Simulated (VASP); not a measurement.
# Li2O (Fm-3m) in VASP: single point with PBE0

Aim: the single point of Li2O with PBE0.

All numbers are computed with VASP 6.6.1; they aren't measurements. Logs are shortened: lines on timing, memory, paths and dates and some standing lists are left out, and cuts for length are marked.

**1. The cell of the first run**

Symmetry: Fm-3m, No. 225, cubic system. Conventional cell: a = 4.580 Å, b = 4.580 Å, c = 4.580 Å, α = 90.00°, β = 90.00°, γ = 90.00°. Li (site symmetry -43m) has 4 O at 1.98 Å and 6 Li at 2.29 Å within 2.6 Å. Within 2.6 Å of O (site symmetry m-3m) lie 8 Li at 1.98 Å.

**2. Single point, PBE0**

Input file POSCAR:

```
Li2O
1.0
   -4.5799670900      4.5799670900      4.5799670900
    4.5799670900     -4.5799670900      4.5799670900
    4.5799670900      4.5799670900     -4.5799670900
Li O
32 16
Direct
    0.0000000000      0.0000000000      0.2500000000
    0.0000000000      0.2500000000      0.0000000000
    0.0000000000      0.5000000000      0.7500000000
    0.0000000000      0.7500000000      0.5000000000
    0.2500000000      0.0000000000      0.0000000000
    0.2500000000      0.2500000000      0.7500000000
    0.2500000000      0.5000000000      0.5000000000
    0.2500000000      0.7500000000      0.2500000000
    0.5000000000      0.0000000000      0.7500000000
    0.5000000000      0.2500000000      0.5000000000
    0.5000000000      0.5000000000      0.2500000000
    0.5000000000      0.7500000000      0.0000000000
    0.7500000000      0.0000000000      0.5000000000
    0.7500000000      0.2500000000      0.2500000000
    0.7500000000      0.5000000000      0.0000000000
    0.7500000000      0.7500000000      0.7500000000
    0.0000000000      0.0000000000      0.7500000000
    0.0000000000      0.2500000000      0.5000000000
    0.0000000000      0.5000000000      0.2500000000
    0.0000000000      0.7500000000      0.0000000000
    0.2500000000      0.0000000000      0.5000000000
    0.2500000000      0.2500000000      0.2500000000
    0.2500000000      0.5000000000      0.0000000000
    0.2500000000      0.7500000000      0.7500000000
    0.5000000000      0.0000000000      0.2500000000
    0.5000000000      0.2500000000      0.0000000000
    0.5000000000      0.5000000000      0.7500000000
    0.5000000000      0.7500000000      0.5000000000
    0.7500000000      0.0000000000      0.0000000000
    0.7500000000      0.2500000000      0.7500000000
    0.7500000000      0.5000000000      0.5000000000
    0.7500000000      0.7500000000      0.2500000000
    0.0000000000      0.0000000000      0.0000000000
    0.0000000000      0.2500000000      0.7500000000
    0.0000000000      0.5000000000      0.5000000000
    0.0000000000      0.7500000000      0.2500000000
    0.2500000000      0.0000000000      0.7500000000
    0.2500000000      0.2500000000      0.5000000000
    0.2500000000      0.5000000000      0.2500000000
    0.2500000000      0.7500000000      0.0000000000
    0.5000000000      0.0000000000      0.5000000000
    0.5000000000      0.2500000000      0.2500000000
    0.5000000000      0.5000000000      0.0000000000
    0.5000000000      0.7500000000      0.7500000000
    0.7500000000      0.0000000000      0.2500000000
    0.7500000000      0.2500000000      0.0000000000
    0.7500000000      0.5000000000      0.7500000000
    0.7500000000      0.7500000000      0.5000000000
```

Input file INCAR.step1:

```
PREC     = Accurate       # precision mode
ENCUT    = 520            # plane-wave cutoff, eV
EDIFF    = 1E-5           # SCF threshold, eV
ISMEAR   = -1             # smearing method
SIGMA    = 0.01           # smearing width, eV
LREAL    = Auto         
LASPH    = T              # aspherical terms in the spheres
NELM     = 80             # most SCF steps
ALGO     = Normal         # electronic algorithm
ISIF     = 2              # what is computed and relaxed
LWAVE    = T              # write WAVECAR
GGA      = PE             # functional
NBANDS   = 126            # bands
LUSENCCL = F
```

Input file INCAR.step2:

```
PREC     = Accurate       # precision mode
ENCUT    = 520            # plane-wave cutoff, eV
EDIFF    = 1E-6           # SCF threshold, eV
ISMEAR   = -1             # smearing method
SIGMA    = 0.01           # smearing width, eV
LREAL    = Auto         
LASPH    = T              # aspherical terms in the spheres
NELM     = 80             # most SCF steps
ALGO     = Normal         # electronic algorithm
ISIF     = 2              # what is computed and relaxed
LWAVE    = F              # write WAVECAR
LCHARG   = T              # write CHGCAR
GGA      = PE             # functional
LHFCALC  = T              # exact exchange
AEXX     = 0.25           # exact-exchange fraction
PRECFOCK = Fast         
LELF     = T              # ELF
LVHAR    = T            
ISTART   = 1            
NBANDS   = 126            # bands
LUSENCCL = F
```

Input file KPOINTS:

```
regular mesh
0
Gamma
  1 1 1
```

Potentials or basis: VASP PAW PBE potentials, release 64 (Li_sv, O).

The run is started by

```bash
$ cat potpaw_PBE.64/Li_sv/POTCAR potpaw_PBE.64/O/POTCAR > POTCAR
$ cp INCAR.step1 INCAR
$ mpirun -np 1 vasp_gam > vasp.out
$ cp INCAR.step2 INCAR
$ mpirun -np 1 vasp_gam > vasp.out
```

OUTCAR:

```text
PREC = Accurate
   ENCUT = 520
   EDIFF = 1E-6
   ISMEAR = -1
   LREAL = Auto
   LASPH = T
   NELM = 80
   ISIF = 2
   GGA = PE
   LHFCALC = T
   AEXX = 0.25
   PRECFOCK = Fast
   ISTART = 1

 ion  position               nearest neighbor table
   1  0.000  0.000  0.250-  33 1.98  36 1.98  38 1.98  45 1.98  29 2.29  32 2.29  18 2.29  20 2.29
                            21 2.29  22 2.29
   2  0.000  0.250  0.000-  33 1.98  34 1.98  39 1.98  46 1.98  29 2.29  30 2.29  17 2.29  19 2.29
                            22 2.29  23 2.29
   3  0.000  0.500  0.750-  34 1.98  35 1.98  40 1.98  47 1.98  30 2.29  31 2.29  18 2.29  20 2.29
                            23 2.29  24 2.29
   4  0.000  0.750  0.500-  35 1.98  36 1.98  37 1.98  48 1.98  31 2.29  32 2.29  17 2.29  19 2.29
                            21 2.29  24 2.29
   5  0.250  0.000  0.000-  33 1.98  37 1.98  40 1.98  42 1.98  25 2.29  26 2.29  17 2.29  20 2.29
                            22 2.29  24 2.29
   6  0.250  0.250  0.750-  34 1.98  37 1.98  38 1.98  43 1.98  26 2.29  27 2.29  17 2.29  18 2.29
                            21 2.29  23 2.29
   7  0.250  0.500  0.500-  35 1.98  38 1.98  39 1.98  44 1.98  27 2.29  28 2.29  18 2.29  19 2.29
                            22 2.29  24 2.29
   8  0.250  0.750  0.250-  36 1.98  39 1.98  40 1.98  41 1.98  25 2.29  28 2.29  19 2.29  20 2.29
                            21 2.29  23 2.29
   9  0.500  0.000  0.750-  37 1.98  41 1.98  44 1.98  46 1.98  29 2.29  30 2.29  21 2.29  24 2.29
[... 75 lines left out ...]
  47  0.750  0.500  0.750-   3 1.98  10 1.98  15 1.98  16 1.98  20 1.98  27 1.98  30 1.98  31 1.98

  48  0.750  0.750  0.500-   4 1.98  11 1.98  13 1.98  16 1.98  17 1.98  28 1.98  31 1.98  32 1.98

  LATTYP: Found a body centered cubic cell.
 ALAT       =     9.1599341800

  Lattice vectors:

 A1 = (  -4.5799670900,   4.5799670900,   4.5799670900)
 A2 = (   4.5799670900,  -4.5799670900,   4.5799670900)
 A3 = (   4.5799670900,   4.5799670900,  -4.5799670900)

Analysis of symmetry for initial positions (statically):
=====================================================================
 Subroutine PRICEL returns following result:

  LATTYP: Found a face centered cubic cell.
 ALAT       =     4.5799670900

  Lattice vectors:

 A1 = (   2.2899835450,  -2.2899835450,   0.0000000000)
 A2 = (   0.0000000000,  -2.2899835450,  -2.2899835450)
 A3 = (   2.2899835450,   0.0000000000,  -2.2899835450)

  16 primitive cells build up your supercell.

 Routine SETGRP: Setting up the symmetry group for a
 body centered cubic supercell.

 Subroutine GETGRP returns: Found 48 space group operations
 (whereof 48 operations were pure point group operations)
 out of a pool of 48 trial point group operations.

The static configuration has the point symmetry O_h .

Analysis of symmetry for dynamics (positions and initial velocities):
=====================================================================
 Subroutine PRICEL returns following result:

  LATTYP: Found a face centered cubic cell.
 ALAT       =     4.5799670900

  Lattice vectors:

 A1 = (   2.2899835450,  -2.2899835450,   0.0000000000)
 A2 = (   0.0000000000,  -2.2899835450,  -2.2899835450)
 A3 = (   2.2899835450,   0.0000000000,  -2.2899835450)

  16 primitive cells build up your supercell.

 Routine SETGRP: Setting up the symmetry group for a
 body centered cubic supercell.

 Subroutine GETGRP returns: Found 48 space group operations
 (whereof 48 operations were pure point group operations)
 out of a pool of 48 trial point group operations.

The dynamic configuration has the point symmetry O_h .

 Subroutine INISYM returns: Found 48 space group operations
[... 41 lines left out ...]
     0.109171090  0.109171090  0.000000000     0.000000000  0.000000000  1.000000000

  Length of vectors
     0.154391236  0.154391236  0.154391236

  Shift w.r.t. Gamma in fractional coordinates (k-lattice)
     0.000000000  0.000000000  0.000000000

 Subroutine IBZKPT returns following result:
 ===========================================

 Found      1 irreducible k-points:

 Following reciprocal coordinates:
            Coordinates               Weight
  0.000000  0.000000  0.000000      1.000000
   k-points           NKPTS =      1   k-points in BZ     NKDIM =      1   number of bands    NBANDS=    126
   number of dos      NEDOS =    301   number of ions     NIONS =     48
   total plane-waves  NPLWV = 216000
   dimension x,y,z NGX =    60 NGY =   60 NGZ =   60
   dimension x,y,z NGXF=   120 NGYF=  120 NGZF=  120
   ions per type =              32  16
   NGX,Y,Z   is equivalent  to a cutoff of  12.57, 12.57, 12.57 a.u.
   NGXF,Y,Z  is equivalent  to a cutoff of  25.15, 25.15, 25.15 a.u.
 SYSTEM =  unknown system
   PREC   = accura    normal or accurate (medium, high low for compatibility)
   ISTART =      1    job   : 0-new  1-cont  2-samecut
   ICHARG =      0    charge: 1-file 2-atom 10-const
   ISPIN  =      1    spin polarized calculation?
   LNONCOLLINEAR =      F non collinear calculations
   LSORBIT =      F    spin-orbit coupling
   LASPH  =      T    aspherical Exc in radial PAW
   ENCUT  =  520.0 eV  38.22 Ry    6.18 a.u.  14.75 14.75 14.75*2*pi/ulx,y,z
   NELM   =     80;   NELMIN=  2; NELMDL=  0     # of ELM steps
   EDIFF  = 0.1E-05   stopping-criterion for ELM
   LREAL  =      T    real-space projection
   EDIFFG = 0.1E-04   stopping-criterion for IOM
   NSW    =      0    number of steps for IOM
   IBRION =     -1    ionic relax: 0-MD 1-quasi-New 2-CG
   NFREE  =      0    steps in history (QN), initial steepest desc. (CG)
   ISIF   =      2    stress and relaxation
   ISYM   =      3    0-nonsym 1-usesym 2-fastsym
   POTIM  = 0.5000    time-step for ionic-motion
   TEBEG  =    0.0;   TEEND  =   0.0 temperature during run
   PSTRESS=    0.0 pullay stress
   NELECT =     192.0000    total number of electrons
   NUPDOWN=      -1.0000    fix difference up-down
   EMIN   =  10.00;   EMAX   =-10.00  energy-range for DOS
   EFERMI =   0.00;   METHOD = LEGACY
   ISMEAR =    -1;   SIGMA  =   0.01  broadening in eV -4-tet -1-fermi 0-gaus
   EFERMI_NEDOS =   21; number of points for ismear=-14 and -15
   IALGO  =     38    algorithm
   IMIX   =      1    mixing-type and parameters
     AMIX     =   0.40;   BMIX     =  1.00
     AMIX_MAG =   1.60;   BMIX_MAG =  1.00
  volume/ion in A,a.u.               =       8.01        54.03
  Fermi-wavevector in a.u.,A,eV,Ry     =   1.299051  2.454851 22.960289  1.687534
  Thomas-Fermi vector in A             =   2.430340
   LORBIT       =      0    0 simple, 1 ext, 2 COOP (PROOUT), +10 PAW based schemes
   GGA     = PE    functional components
   LHFCALC =     T    Hartree Fock is set to
   PRECFOCK=fast      Normal, Fast or Accurate (Low or Medium for compatibility)
   ENCUT4O =  -1.0   cutoff for four orbital integrals eV
   NKREDX  =     1    reduce k-point grid by
   NKREDY  =     1    reduce k-point grid by
   NKREDZ  =     1    reduce k-point grid by
   AEXX    =    0.2500 exact exchange contribution
   HFSCREEN=    0.0000 screening length (either q_TF or 0.3 A-1)
   HFSCREENC=   0.0000 screening length for correlation (either q_TF or 0.3 A-1)
   ENCUTFOCK=  -1.0 apply spherical cutoff to Coloumb kernel
   IVDW    =     0    specifies the selected vdW correction
   LEPSILON=     F    determine dielectric tensor
   LRPA    =     F    only Hartree local field effects (RPA)
 non-spin polarized calculation
  energy-cutoff  :      520.00
  volume of cell :      384.28
 maximum number of plane-waves:      5213
 NGX is ok and might be reduce to    60
  NGX = 30; NGY = 30; NGZ = 30

 number of electron     192.0000299 magnetization

 Free energy of the ion-electron system (eV)
  ---------------------------------------------------
  ext. energy  EPLUGINS =         0.00000000
  ---------------------------------------------------
  free energy    TOTEN  =      -282.85211305 eV

  energy without entropy =     -282.85211305  energy(sigma->0) =     -282.85211305

 E-fermi :   0.2243     XC(G=0):  -7.7259

 val. band max:       -0.1803971085   @ k =   0.0000   0.0000   0.0000
 cond. band min:       7.2847949186   @ k =   0.0000   0.0000   0.0000
 fundamental gap:      7.4651920270
 Fermi energy:         0.2243008924

 k-point     1 :       0.0000    0.0000    0.0000
  band No.  band energies     occupation
      1     -45.6295      2.00000
      2     -45.4934      2.00000
      3     -45.4934      2.00000
      4     -45.4934      2.00000
      5     -45.4934      2.00000
      6     -45.4934      2.00000
[... 100 lines left out ...]
    107      10.4327      0.00000
    108      10.4327      0.00000
 [bands above 108 left out]

------------------------ aborting loop because EDIFF is reached ----------------------------------------

  FORCE on cell =-STRESS in cart. coord.  units (eV):
  Direction    XX          YY          ZZ          XY          YZ          ZX
  --------------------------------------------------------------------------------------
  -------------------------------------------------------------------------------------
  Total       -2.4508155     -2.4508155     -2.4508155     -0.0000000     -0.0000000      0.0000000
  in kB      -10.2181939    -10.2181939    -10.2181939     -0.0000000     -0.0000000      0.0000000
  external PRESSURE =     -10.2181939 kB  Pullay stress =       0.0000000 kB

 VOLUME and BASIS-vectors are now :
 -----------------------------------------------------------------------------
  energy-cutoff  :      520.00
  volume of cell :      384.28
      direct lattice vectors                 reciprocal lattice vectors
    -4.579967090  4.579967090  4.579967090     0.000000000  0.109171090  0.109171090
     4.579967090 -4.579967090  4.579967090     0.109171090  0.000000000  0.109171090
     4.579967090  4.579967090 -4.579967090     0.109171090  0.109171090  0.000000000

 POSITION                                       TOTAL-FORCE (eV/Angst)
 -----------------------------------------------------------------------------------
      1.14499      1.14499     -1.14499         0.000000     -0.000000      0.000000
      1.14499     -1.14499      1.14499        -0.000000     -0.000000      0.000000
      5.72496      1.14499     -1.14499         0.000000     -0.000000      0.000000
      5.72496     -1.14499      1.14499        -0.000000     -0.000000      0.000000
     -1.14499      1.14499      1.14499        -0.000000     -0.000000      0.000000
      3.43498      3.43498     -1.14499         0.000000     -0.000000      0.000000
[... 40 lines left out ...]
      2.28998      4.57997      2.28998         0.000000     -0.000000      0.000000
      2.28998      2.28998      4.57997         0.000000     -0.000000      0.000000
 -----------------------------------------------------------------------------------
    total drift:                               -0.000002     -0.000003     -0.000005

  FREE ENERGIE OF THE ION-ELECTRON SYSTEM (eV)
  ---------------------------------------------------
  free  energy   TOTEN  =      -282.8521130481 eV

  energy  without entropy=     -282.8521130481  energy(sigma->0) =     -282.85211305
```

Run time: 3.3 min. Hardware: 1 × NVIDIA H100 80GB with 1 thread of AMD EPYC 7R13 (Zen 3), shared host; peak memory 1.4 GiB.

Results:

| Property | Result |
| --- | --- |
| Free energy | -282.8521 eV |
| Band gap on the k mesh | 7.47 eV |

Caveat: the k points lie up to 0.97 Å⁻¹ apart; the cutoff is under 1.25 times the usual one of these potentials, so pressure, stress and relaxed cells hold a basis-set (Pulay) error; the PAW data sets were made with another functional, which shifts forces and pressure a little; an odd mesh through Γ misses points on the zone boundary, where band edges can lie.
